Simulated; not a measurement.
ScPt: levels along high-symmetry lines

```
Sc Pt
1.0
     3.28943    0.00000    0.00000
     0.00000    3.28943    0.00000
     0.00000    0.00000    3.28943
Sc Pt
1 1
Direct
  0.50000 0.50000 0.50000
  0.00000 0.00000 0.00000
```

Atom numbers follow the list: Sc1, Pt2.

Structure from Materials Project entry mp-892 (possibly hypothetical), not relaxed further.

Spin polarisation is left out, and whether a magnetic state lies lower isn't shown here.

These are results of an electronic-structure code, DFT, PBE, all-electron LAPW, Dirac equation with spin-orbit coupling, not measurements.

Settings: a Γ-centred 12×12×12 k mesh, Fermi–Dirac smearing of 0.08 eV, basis error target 1 meV/atom, no spin polarisation.

Points in fractions of the reciprocal vectors of this cell: Γ (0, 0, 0), X (0, 0.5, 0), M (0.5, 0.5, 0), R (0.5, 0.5, 0.5). The path joins them by straight lines in the order Γ–X–M–Γ–R–X–R–M; legs that retrace an earlier one aren't tabulated. Energies are in eV from the Fermi level.

Problem. List the levels at R between -5 and 3.5 eV.

Solution. -4.57 (×4), -3.84 (×2), -1.84 (×2), -1.39 (×4), -1.09 (×4), 3.03 (×2).

Problem. List the levels at M between -5 and 3.5 eV.

Solution. -3.98 (×2), -3.58 (×2), -1.49 (×2), -0.72 (×2), -0.12 (×2), 0.63 (×2), 2.02 (×2), 3.45 (×2).

Problem. List the levels at Γ between -5 and 3.5 eV.

Solution. -2.94 (×4), -2.25 (×2), 1.52 (×4), 3.41 (×4).

Problem. What is the band gap?

Solution. none: bands cross the Fermi level, a metal.

Cost: the run behind this (2 atoms in its input) needed 5.6 min of wall time on one thread (processor not recorded). Command: `dft run input.yaml --threads 1 --pin off --max-ram 2048MiB --backend cpu --events-out ev --progress --plain --runs-dir out`. The program was a development build.
